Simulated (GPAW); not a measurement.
# GaSb (F-43m) in GPAW: further runs, part 2 of 2

GPAW 26.7.0. Earlier steps stand in the parts before.

## Step 4: Equation of state, BLYP+D3

run.py

```python
from ase.calculators.mixing import SumCalculator
from ase.eos import EquationOfState
from ase.io import Trajectory, read
from ase.units import GPa
from dftd3.ase import DFTD3
from gpaw import GPAW, PW, setup_paths

setup_paths.insert(0, '.')

atoms = read('GaSb.xyz')

traj = Trajectory('eos.traj', 'w')
volumes, energies = [], []
for x in [0.94, 0.96, 0.98, 1.0, 1.02, 1.04, 1.06]:
    a = atoms.copy()
    a.set_cell(atoms.cell * x**(1 / 3), scale_atoms=True)
    calc = GPAW(mode=PW(600),
                xc='BLYP',
                kpts={'size': (6, 6, 6), 'gamma': True},
                occupations={'name': 'fermi-dirac', 'width': 0.05},
                nbands=18,
                convergence={'density': 1e-05, 'energy': 1e-05},
                eigensolver='davidson',
                maxiter=150,
                txt=f'eos-{x:.2f}.txt')
    a.calc = SumCalculator([calc, DFTD3(method='blyp', damping='d3zero')])
    energies.append(a.get_potential_energy())
    volumes.append(a.get_volume())
    p = -a.get_stress()[:3].mean() / GPa
    calc.write(f'eos-{x:.2f}.gpw')
    traj.write(a)
    print(f'{x:.2f} {volumes[-1]:10.4f} A^3 {energies[-1]:14.6f} eV {p:9.3f} GPa', flush=True)

v0, e0, B = EquationOfState(volumes, energies, eos='birchmurnaghan').fit()
print(f'V0 = {v0:.4f} A^3, E0 = {e0:.6f} eV, B0 = {B / GPa:.2f} GPa')
```

GaSb.xyz

```xyz
2
Lattice="0.0000000000 3.0590000000 3.0590000000 3.0590000000 0.0000000000 3.0590000000 3.0590000000 3.0590000000 0.0000000000" Properties=species:S:1:pos:R:3 pbc="T T T"
Sb     4.5885000000      4.5885000000      4.5885000000
Ga     0.0000000000      0.0000000000      0.0000000000
```

Potentials or basis: PAW data sets generated in the run's folder for this functional, pw.

Launch:

```sh
$ gpaw-setup -f BLYP Ga Sb
$ OMP_NUM_THREADS=1 python run.py
```

The program printed:

```text
__  _  _
 | _ |_)|_||  |
 |__||  | ||/\| - 26.7.0

Input parameters:
  mode=PW(ecut=600.0),
  convergence={'density': 1e-05, 'energy': 1e-05},
  eigensolver=Davidson(niter=2),
  kpts=MonkhorstPack(size=(6, 6, 6), gamma=True),
  maxiter=150,
  nbands=18,
  occupations=Occupations(name='fermi-dirac', width=0.05),
  xc=XC(name='BLYP')

Diagonalizing LCAO Hamiltonian
Converting LCAO to pw mode

                     Sb

       Ga

Atoms  # Å, Bohr magnetons
|   | symbol |        x |        y |        z |    initial magnetic moments |
|---|--------|----------|----------|----------|-----------------------------|
| 0 |     Sb | 4.526486 | 4.526486 | 4.526486 | ( 0.0000,  0.0000,  0.0000) |
| 1 |     Ga | 0.000000 | 0.000000 | 0.000000 | ( 0.0000,  0.0000,  0.0000) |

Unit cell  # Å
| periodic |        x |        y |        z |  lengths |    angles |
|----------|----------|----------|----------|----------|-----------|
|      yes | 0.000000 | 3.017657 | 3.017657 | 4.267612 | 60.000000 |
|      yes | 3.017657 | 0.000000 | 3.017657 | 4.267612 | 60.000000 |
|      yes | 3.017657 | 3.017657 | 0.000000 | 4.267612 | 60.000000 |

Number of symmetries: 24
Symmetry operations  # r_c * U_cc + t_c -> r_c
|    | kind |            matrix            |
|----|------|------------------------------|
|  0 |  E   |  1, 0, 0,  0, 1, 0,  0, 0, 1 |
|  1 |  σ   |  1, 0, 0,  0, 0, 1,  0, 1, 0 |
|  2 |  σ   |  1, 0,-1,  0, 1,-1,  0, 0,-1 |
|  3 |  C3  |  1, 0,-1,  0, 0,-1,  0, 1,-1 |
|  4 |  C3  |  1,-1, 0,  0,-1, 1,  0,-1, 0 |
|  5 |  σ   |  1,-1, 0,  0,-1, 0,  0,-1, 1 |
|  6 |  σ   |  0, 1, 0,  1, 0, 0,  0, 0, 1 |
[... 139 lines left out ...]

xc functional:
  name: BLYP with 2 nearest neighbor stencil

convergence criteria:
- Maximum integral of absolute [dens]ity change: 1e-05 electrons / valence electron
- Maximum [total energy] change in last 3 cyles: 1e-05 eV / valence electron
- Maximum integral of absolute [eigenst]ate change: 4e-08 eV^2 / valence electron
maximum number of iterations: 150

SCF iterations
|iter     | |      energy | eigst |  dens |
|---------|-|-------------|-------|-------|
|iter:   1| |   -6.210075 | +0.26 |       |
|iter:   2| |   -6.230262 | -0.62 | -1.27 |
|iter:   3| |   -6.190400 | -1.60 | -1.28 |
|iter:   4| |   -6.186038 | -2.70 | -1.96 |
|iter:   5| |   -6.186399 | -3.82 | -2.30 |
|iter:   6| |   -6.186521 | -4.49 | -2.73 |
|iter:   7| |   -6.186533c| -5.35 | -3.42 |
|iter:   8| |   -6.186534c| -6.13 | -4.29 |
|iter:   9| |   -6.186535c| -6.90 | -4.76 |
|iter:  10| |   -6.186535c| -7.84c| -5.52c|

Converged in 10 steps
Energy contributions relative to reference atoms: (reference = -229194.283975)

Energy contributions:
  Kinetic:          22.271288
  Coulomb:         -19.437785
  Zero:              0.281454
  External:          0.000000
  Xc:               -9.301181
  Entropy:          -0.000622
  Spinorbit:         0.000000
  ----------------------------
  Free energy:      -6.186846
  Extrapolated:     -6.186535

dipole moment: (-10.913282, -10.913282, -10.913282)  # |e|*Ang

Fermi level: 5.851
Eigenvalues  # (at kpt = [0.000, 0.000, 0.000])
| band index |      eig [eV] | occ [0-2] |
|------------|---------------|-----------|
|          0 |       -23.013 |     2.000 |
|          1 |       -23.013 |     2.000 |
|          2 |       -23.013 |     2.000 |
|          3 |       -22.989 |     2.000 |
|          4 |       -22.989 |     2.000 |
|          5 |        -6.035 |     2.000 |
[... 10 lines left out ...]
|         16 |        15.508 |     0.000 |
|         17 |        15.508 |     0.000 |

Gap: 0.189 eV
Transition (v -> c):
  (s=0, k=0, n=8, [0.00, 0.00, 0.00]) -> (s=0, k=0, n=9, [0.00, 0.00, 0.00])
No difference between direct/indirect transitions

Stress tensor  # eV/Ang^3
|         x |         y |         z |
|-----------|-----------|-----------|
| -0.049015 | -0.000000 | -0.000000 |
| -0.000000 | -0.049015 |  0.000000 |
| -0.000000 |  0.000000 | -0.049015 |

# Writing to eos-0.96.gpw (mode='')
```

stdout:

```text
0.94    53.8141 A^3      -7.069837 eV     7.082 GPa
0.96    54.9591 A^3      -7.115170 eV     5.600 GPa
0.98    56.1041 A^3      -7.150431 eV     4.313 GPa
1.00    57.2491 A^3      -7.177185 eV     3.133 GPa
1.02    58.3941 A^3      -7.195734 eV     2.020 GPa
1.04    59.5390 A^3      -7.206649 eV     1.010 GPa
1.06    60.6840 A^3      -7.210662 eV     0.098 GPa
<dir> UserWarning: The minimum volume of your fit is not in your volumes.  You may not have a minimum in your dataset!
  warnings.warn(
V0 = 60.8200 A^3, E0 = -7.210721 eV, B0 = 46.97 GPa
```

eos-0.94.txt:

```text
SCF iterations
|iter     | |      energy | eigst |  dens |
|---------|-|-------------|-------|-------|
|iter:   1| |   -6.152956 | +0.27 |       |
|iter:   2| |   -6.172726 | -0.62 | -1.26 |
|iter:   3| |   -6.129363 | -1.64 | -1.28 |
|iter:   4| |   -6.124332 | -2.71 | -1.96 |
|iter:   5| |   -6.124682 | -3.84 | -2.31 |
|iter:   6| |   -6.124813 | -4.49 | -2.72 |
[... 44 lines left out ...]

Gap: 0.349 eV
Transition (v -> c):
  (s=0, k=0, n=8, [0.00, 0.00, 0.00]) -> (s=0, k=0, n=9, [0.00, 0.00, 0.00])
No difference between direct/indirect transitions

Stress tensor  # eV/Ang^3
|         x |         y |         z |
|-----------|-----------|-----------|
| -0.058741 | -0.000000 |  0.000000 |
| -0.000000 | -0.058741 | -0.000000 |
|  0.000000 | -0.000000 | -0.058741 |

# Writing to eos-0.94.gpw (mode='')
```

Wall time 49 s (1 thread of Arm Neoverse V2, shared host); peak memory 0.24 GiB.

What came out:

- Equilibrium volume: 30.42 Å³/atom (rough: see the caveat)
- Bulk modulus: 46 GPa (rough)

Energy against volume, from the lowest point:
```csv
volume (Å³/atom),energy (meV/atom)
26.907,70.60
27.480,47.84
28.052,30.10
28.625,16.74
29.197,7.48
29.770,2.02
30.342,0.00
```

Caveat: the minimum lies near or beyond the end of the volumes run. The run has no spin-orbit coupling, so splittings on Sb are missing.

## Step 5: Equation of state, LDA

run.py

```python
from ase import Atoms
from ase.eos import EquationOfState
from ase.io import Trajectory
from ase.units import GPa
from gpaw import GPAW, PW, setup_paths

setup_paths.insert(0, '.')

atoms = Atoms(['Sb', 'Ga'],
              cell=[[0.0, 3.059, 3.059],
                    [3.059, 0.0, 3.059],
                    [3.059, 3.059, 0.0]],
              scaled_positions=[[0.75, 0.75, 0.75],
                                [0.0, 0.0, 0.0]],
              pbc=True)

traj = Trajectory('eos.traj', 'w')
volumes, energies = [], []
for x in [0.94, 0.96, 0.98, 1.0, 1.02, 1.04, 1.06]:
    a = atoms.copy()
    a.set_cell(atoms.cell * x**(1 / 3), scale_atoms=True)
    calc = GPAW(mode=PW(600),
                xc='LDA',
                kpts={'size': (6, 6, 6), 'gamma': True},
                occupations={'name': 'fermi-dirac', 'width': 0.05},
                setups={'Ga': 'jth', 'Sb': 'jth'},
                nbands=-9,
                convergence={'density': 1e-05, 'energy': 1e-05},
                maxiter=150,
                txt=f'eos-{x:.2f}.txt')
    a.calc = calc
    energies.append(a.get_potential_energy(force_consistent=True))
    volumes.append(a.get_volume())
    p = -a.get_stress()[:3].mean() / GPa
    calc.write(f'eos-{x:.2f}.gpw')
    traj.write(a)
    print(f'{x:.2f} {volumes[-1]:10.4f} A^3 {energies[-1]:14.6f} eV {p:9.3f} GPa', flush=True)

v0, e0, B = EquationOfState(volumes, energies, eos='birchmurnaghan').fit()
print(f'V0 = {v0:.4f} A^3, E0 = {e0:.6f} eV, B0 = {B / GPa:.2f} GPa')
```

Potentials or basis: JTH PAW 2.0, LDA, pw.

Launch:

```sh
$ OMP_NUM_THREADS=1 python run.py
```

Run time: 61 s. Hardware: 1 thread of Arm Neoverse V2, shared host; peak memory 0.29 GiB.

It converged, with:

| Item | Value |
| --- | --- |
| Equilibrium volume | 27.64 Å³/atom |
| Bulk modulus | 53 GPa |
| Pressure derivative of the bulk modulus | 3.8 |

Energy against volume, from the lowest point:
```tsv
volume (Å³/atom)	energy (meV/atom)
26.907	3.16
27.480	0.00
28.052	0.86
28.625	5.33
29.197	13.15
29.770	23.96
30.342	37.43
```

Caveat: the program truncates these outside data sets. The run has no spin-orbit coupling, so splittings on Sb are missing.

## Step 6: Against experiment

Step 2. A measured gap of GaSb is 0.811 eV (direct; 4.2 K; a printed reference work, data compilation); the calculated 0.00 eV misses it by -0.81 eV. The value is that of BLYP, without temperature or zero-point motion. Semilocal functionals fall short of measured gaps as a rule.
